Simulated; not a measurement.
A sound run on Fe (Fm-3m), start Fe1↑ Fe2↓ (DFT, r2SCAN, PAW with the program's default frozen-core files, scalar-relativistic):

```yaml
crystal:
  lattice:
    - [0.0, -1.715, 1.715]
    - [0.0, 1.715, 1.715]
    - [-3.43, 0.0, 0.0]
  atoms:
    - { symbol: Fe, position: [0.0, 0.0, 0.0], spin: 3.0 }
    - { symbol: Fe, position: [0.5, 0.5, 0.5], spin: -3.0 }
magnetization:
  spin_polarized: true
kpoints:
  mp_grid: { grid: [14, 14, 10] }
scf:
  occupations: { method: fermi_dirac, width: 0.08 }
  lower_state_search: "off"
hamiltonian:
  xc: r2scan
  pseudopotentials: { kind: paw }
output:
  forces: true
  stress: true
  eigenvalues: true
  populations: true
  write_density: true
  write_potential: true
  elf: true
  volumetric_format: npy
```

It converged in 18 iterations. Site moments (μB): Fe1 1.89, Fe2 -1.89. Cell moment 0.00 μB. Pressure 20.52 GPa.

The input is then changed, output keys apart:

```diff
-  mp_grid: { grid: [14, 14, 10] }
+  mp_grid: { grid: [9, 9, 7] }
+  convergence: { dr2_threshold: 1.0e-11 }
```

**Question.** What happens?

**Answer.** The calculation finished and met its thresholds. Free energy -8970.8601 eV against -8970.8554 eV, cell moment 0.00 μB, pressure 22.00 GPa. These settings were drawn wide on purpose, so the numbers show their effect and aren't offered as converged values.
```
Engine: dft
Pseudopotentials: kind: paw
Pseudopotential: Fe, paw, valence charge 16, recommended cutoff 500 eV (meta_gga), Fe.paw
Functional definition: r2SCAN
  parameter k0 = 0.174
  parameter k1 = 0.065
  parameter a1 = 4.9479
  exchange = r2scan_x(k0 = k0, k1 = k1, a1 = a1)
  correlation = r2scan_c
Crystal: 2 atoms, lattice volume = 20.177 Å³
Basis set: ecut = 500 eV, 513 PW (Γ), exchange–correlation on 72×72×108 points (64 copies of the dense FFT grid, shifted against one another)
Bands: 23, of which v1, the nominal top of the filled ones, is band 16 counted from 1 (15 counted from 0)
Symmetry: 16 space group operations
Space group: P4/mmm (ITA 123), of the structure as read, at distance tolerance 2.7e-5 Å
Magnetic group: BNS 123.350 (UNI 1010), of the structure as read, at distance tolerance 2.7e-5 Å
k-points: 60 of 567
Non-local potential: Fe, projectors of the file, l = 0: 3, l = 1: 2, l = 2: 3, l = 3: 1
PAW form: soft (Blöchl's): semilocal exchange-correlation on the pseudo side does not see the compensation charge
PAW frozen core: Fe, regenerated for the run's functional (the file was generated under x = pbe(κ = 0.804, μ = 0.2195149727645171), c = pbe(β = 0.06672455060314922))
PAW one-centre angular grid: Fe, 590 points (default); XC on 160 Gauss nodes
Initial density: superposition of atomic densities (chi_scale 0.1, normalization cell)
Starting moments: Σ|m| = 6 μB on 2 of 2 sites
[...]
  E_smearing   = -0.055103  (= −TS)
  E_closure    = 0.000000  (closes the sum)
  Σ components = -8970.860100   (vs F -8970.860100, Δ=0.00e0)
--- Forces (eV/Å), atoms counted from 1 ---
  atom   1  Fe     0.00000000    -0.00000000     0.00000000
  atom   2  Fe     0.00000000    -0.00000000     0.00000000
  max |Σ_I F_I| component: 1.26e-29 eV/Å
--- Stress (GPa, compression-positive) ---
       38.910972       0.000000       0.000000
        0.000000      13.544894       0.000000
        0.000000       0.000000      13.544894
  P = ⅓ Tr σ = 22.0003 GPa (220.003 kbar)
--- Band table (eV; the first three rows and the last of 120) ---
  k-point 0 ↑: bands = ["-70.5006", "-67.5979", "-35.3134", "-34.9723", "-34.9723", "-32.3200", "-32.1048", "-32.1048", "11.5754", "15.6753", "16.5387", "19.0504", "19.0504", "19.6179", "19.9668", "21.3741", "23.1581", "23.1581", "23.9304", "24.3595", "33.5326", "38.0749", "38.0749"]
  k-point 1 ↑: bands = ["-70.5001", "-67.5983", "-35.3094", "-34.9714", "-34.9714", "-32.3284", "-32.1058", "-32.1058", "11.8834", "15.7363", "16.6464", "19.1240", "19.1240", "19.4697", "19.9790", "21.1376", "22.9767", "22.9767", "23.3840", "23.9129", "34.9550", "38.5893", "38.5893"]
  k-point 2 ↑: bands = ["-70.4989", "-67.5993", "-35.3004", "-34.9695", "-34.9695", "-32.3473", "-32.1080", "-32.1080", "12.7641", "15.7730", "16.9391", "19.0871", "19.3125", "19.3125", "20.0069", "20.2383", "21.9891", "22.5582", "22.5582", "23.8732", "37.9693", "40.0165", "40.0165"]
  k-point 59 ↓: bands = ["-70.4195", "-67.5131", "-35.2553", "-35.2533", "-35.2226", "-32.4332", "-32.4327", "-32.2823", "16.1156", "17.3151", "17.3867", "18.1459", "19.3508", "19.4448", "19.9710", "21.7146", "22.4215", "23.2668", "28.7785", "30.2545", "30.6327", "32.5788", "33.8747"]
--- Löwdin populations: 2 sites ---
  site symbol       q [e]    m [muB]
     0     Fe     15.7769     1.9672
     1     Fe     15.7769    -1.9672
  spilling = 0.013943 (of n_electrons = 32.000000)
```

Time and hardware: of two timed runs behind this (inputs of 2 atoms), the shorter took 27 s of wall time and the longer 66 s, on one thread of Arm Neoverse V1. Launch command: `dft run input.yaml --threads 1 --pin off --max-ram 3072MiB --backend cpu --events-out ev --progress --plain --runs-dir out`. The hosts were shared with other jobs. The program was a development build.
